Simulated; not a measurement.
Notes on LuVO4

```xyz
12
Lattice="-3.5654 3.5654 3.1753 3.5654 -3.5654 3.1753 3.5654 3.5654 -3.1753" Properties=species:S:1:pos:R:3 pbc="T T T"
Lu    0.0000    5.3482    0.7938
Lu    3.5654   -1.7827    2.3815
V     0.0000    1.7827    2.3815
V     3.5654    1.7827    0.7938
O     0.0000    3.1183    1.3184
O     2.2298    1.7827   -0.2693
O     0.0000    0.4471    1.3184
O     4.9011    1.7827   -0.2693
O     3.5654    0.4471    1.8569
O    -1.3356    1.7827    3.4446
O     3.5654    3.1183    1.8569
O     1.3356    1.7827    3.4446
```

The numbers come from plane-wave PAW DFT: PBE, spin-orbit coupling, 420 eV, 5×5×5 Γ-centred k points, fermi-dirac occupations (width 0.1 eV). Nothing was relaxed.

The state carries no moments; the state need not be the lowest.

**Electronic structure.** The gap is 2.96 eV, direct at the points sampled.
**Charges.** Bader charges in e: Lu +2.25, V +2.18, O -1.11. In the mean Lu gives up most and O takes most.
**Formation energy.** -2.97 eV an atom against the elements' usual phases (free molecules for gases, crystals otherwise, with no correction for O₂ or N₂), so it is bound against them; other compounds may still compete. Relaxing would lower it.
**Stress.** The pressure is -1.6 GPa (compression positive), so with the atoms held at these fractions the cell would first shrink; the forces are large, so a full relaxation may end otherwise.
**Forces.** The largest is on O5 (and as large on other atoms): 0.83 eV/Å, components (0.00, 0.47, -0.68). It makes 163° with the line to a nearest neighbour, V3 at 1.71 Å, pointing away from it.

Origin: a database entry at a rescaled volume. Caveats: started without moments under time reversal, so no moment could form.

Time and hardware: the run behind this (12 atoms in its input) took 1.8 min (wall time) on 4 threads (processor not recorded). The program was a development build.
